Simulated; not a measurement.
Trends among crystals of one structure type (Pm-3m)

All 4 crystals share space group Pm-3m (No. 221) and the same kinds of sites, 2 atoms in the primitive cell. They are database entries and needn't be the stable phases. The set is a selection: crystals with unstable modes on a coarse mesh or in a metal were left out. Cells are relaxed by PAW under the functional.

Quantity: harmonic phonons by finite displacements (no LO-TO term; negative means unstable), on a 2×2×2 q mesh. Level: r²SCAN, all-electron LAPW, scalar-relativistic.

```tsv
crystal	cell (conventional)	k mesh	smearing (eV)
AlCo	a = 2.824 Å	14×14×14	0.10
AlNi	a = 2.863 Å	12×12×12	0.08
AlRu	a = 2.983 Å	12×12×12	0.10
CsCl	a = 4.140 Å	6×6×6	none
```

Problem. Rank them by lowest at X, lowest first.
A. AlNi
B. AlCo
C. AlRu
D. CsCl

Solution. D (39.7 cm⁻¹), C (166 cm⁻¹), A (178 cm⁻¹), B (220 cm⁻¹).

All values:

| crystal | highest mode (cm⁻¹) | lowest at X (cm⁻¹) | lowest at M (cm⁻¹) | lowest at R (cm⁻¹) | highest at Γ (cm⁻¹) |
| --- | --- | --- | --- | --- | --- |
| AlCo | 430 | 220 | 206 | 264 | 348 |
| AlNi | 378 | 178 | 138 | 175 | 309 |
| AlRu | 360 | 166 | 115 | 203 | 323 |
| CsCl | 147 | 39.7 | 35.5 | 62.4 | 94.7 |

Keep in mind: responses of metals move with mesh and smearing (AlCo, AlNi, AlRu).

Cost: 4 of the runs behind this (r2SCAN phonon) took 3.2 to 14 min of wall time each, on 1 to 2 threads of various Arm Neoverse and Intel Xeon processors. Launch command of the longest: `dft run input.yaml --threads 2 --pin off --max-ram 5120MiB --backend cpu --events-out ev --progress --plain --runs-dir out`. The hosts were shared, and the program was a development build.
